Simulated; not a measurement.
ZrO₂ — core-electron binding energies

Cell: a COD entry, its atoms then relaxed with PBE in this cell, repeated to a supercell; a hole's nearest image is 7.2 Å away.

Space group Pca2_1 (No. 29); a = 5.2600, b = 5.0680, c = 5.0770 Å.

| site | Wyckoff | site symmetry | x | y | z |
| --- | --- | --- | --- | --- | --- |
| Zr1 | 4a | 1 | 0.9690 | 0.7329 | 0.7535 |
| O9 | 4a | 1 | 0.6315 | 0.9287 | 0.8894 |
| O17 | 4a | 1 | 0.7672 | 0.4610 | 0.0011 |

One atom of each set is listed; the run and its k-mesh use a cell of 24 atoms with edges of 7.17, 7.31, 7.30 Å.

Computed with an electronic-structure code: DFT, PBE, plane waves and PAW, scalar-relativistic, 420 eV cutoff, Γ-centred 3×3×3 k-points, fixed occupations.

Each value is a total-energy difference between the cell with one core hole and the ground state (ΔSCF), counted from the top of the valence band. The cell with the hole is spin-polarised, as the shell with the hole is left with one unpaired spin. The periodic images are corrected with the calculated ε∞ = 5.36, 5.68, 5.35.

(1) What binding energies does the calculation give for Zr 3d, O 1s?

The program doubts some values: the cell is too small to check the potential alignment. Shifts between sites are good to a few tenths of an eV; absolute PBE values can be off by an eV or more, and the 3d and 4f lines of heavy atoms by several eV. Multiplets, satellites and widths aren't calculated.

The cell isn't at the calculated equilibrium (pressure 6 GPa in the ground-state run).

Results:

(1) 

```
 line  atom                               first shell  E_B (eV)  shift from the lowest of its kind (eV)  j = l + ½ / j = l − ½ (eV)
Zr 3d     1                        7 O at 2.04–2.26 Å     178.6                                       –               177.7 / 180.1
 O 1s     9  3 Zr at 2.04–2.16 Å; also 1 Zr at 3.28 Å     527.0                                    0.00                           –
 O 1s    17                       4 Zr at 2.13–2.26 Å     527.4                                    0.46                           –
```

For p, d and f shells E_B is the weighted mean of the two lines, whose splitting comes from the free atom's Dirac orbitals.

Run times: of two timed runs behind this (inputs of 12 to 24 atoms), the shorter took 85 s of wall time and the longer 11 min, on one thread of Arm Neoverse V1. Launch command: `dft run input.yaml --threads 1 --pin off --max-ram 3072MiB --backend cpu --events-out ev --progress --plain --runs-dir out`. The hosts were shared with other jobs. The program was a development build.
